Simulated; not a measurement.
# CeThO₄ under several functionals and dispersion corrections (calculated)

Starting cell:

```xyz
6
Lattice="3.9208 0.0000 0.0000 0.0000 3.9208 0.0000 0.0000 0.0000 5.5414" Properties=species:S:1:pos:R:3 pbc="T T T"
Ce    1.9604    1.9604    2.7707
O     0.0000    1.9604    4.1355
O     1.9604    0.0000    1.4059
O     0.0000    1.9604    1.4059
O     1.9604    0.0000    4.1355
Th    0.0000    0.0000    0.0000
```

Plane waves and PAW, scalar-relativistic (no spin–orbit coupling), 6×6×4 k-mesh. No spin polarisation. In the setting of the table the starting cell (space group P4/mmm) has 3.921 × 3.921 × 5.541 Å. Each functional was followed to zero pressure with shape and atoms relaxed, then fitted over four more volumes from -2 to +6 % of it.

Question: What cell, stiffness and gap does each give?

Answer: 
| functional | V0 (Å³/atom) | cell | B0 (GPa) | B′ from the pressures | gap on the mesh | cutoff (eV) |
| --- | --- | --- | --- | --- | --- | --- |
| revPBE + D3(BJ) | 13.97 | 3.900 × 3.900 × 5.512 Å | 181 | 4.4 | 1.72 eV | 420 |
| r2SCAN + D4 | 13.96 | 3.898 × 3.898 × 5.511 Å | 196 | 4.3 | 1.96 eV | 500 |

Of 3 runs of this kind 1 is left out: 1 is in doubt (a loose fit, a gap or moment that comes and goes along the fit, no cell at zero pressure, a state that may not be the lowest or a known fault).

Caveats: gaps at these levels are rough, and mostly too small; pairwise dispersion coefficients are little tested past Rn; the starting cell was relaxed in this study with PBE, without a dispersion term; the structure was taken from the Materials Project database, whose cells are computed, and wasn't matched to a measured crystal.

Points behind the fit for r2SCAN + D4:

```
V (Å³/atom)  E − Emin (meV/atom)  P (GPa)
     13.678                 3.55     4.15
     13.957                 0.00     0.00
     14.236                 3.31    -3.73
     14.515                12.77    -7.08
     14.794                27.77   -10.09
```

The two treatments give almost the same cell but differ in stiffness, with bulk moduli of 181 and 196 GPa. In both, the axial ratio stays very close to that of an undistorted fluorite lattice, so alternating Ce and Th layers barely strain it. This fits two tetravalent cations of similar size on the same sublattice. The smaller Ce⁴⁺ is accommodated mainly by the oxygen layers, which in the starting cell sit slightly nearer to Ce than to Th.

The gap most likely separates filled O 2p states from empty, localised Ce 4f states, as in ceria; the corresponding Th 5f and 6d levels should lie higher. Cerium, rather than thorium, would then set the gap. Because functional and dispersion term change together, the close match in volume may partly reflect compensation between them, and the difference in stiffness cannot be assigned to either alone. Nothing here shows that the layered order is favoured over a disordered Ce–Th solid solution.

Run times: 12 of the runs behind this (inputs of 6 atoms) took 4.3 to 26 s of wall time each (median 13 s), on 8 threads of Arm Neoverse N1. Launch command: `dft run input.yaml --threads 8 --pin off --max-ram 12288MiB --backend cpu --events-out ev --progress --plain --runs-dir out`. The hosts were shared with other jobs. The program was a development build.
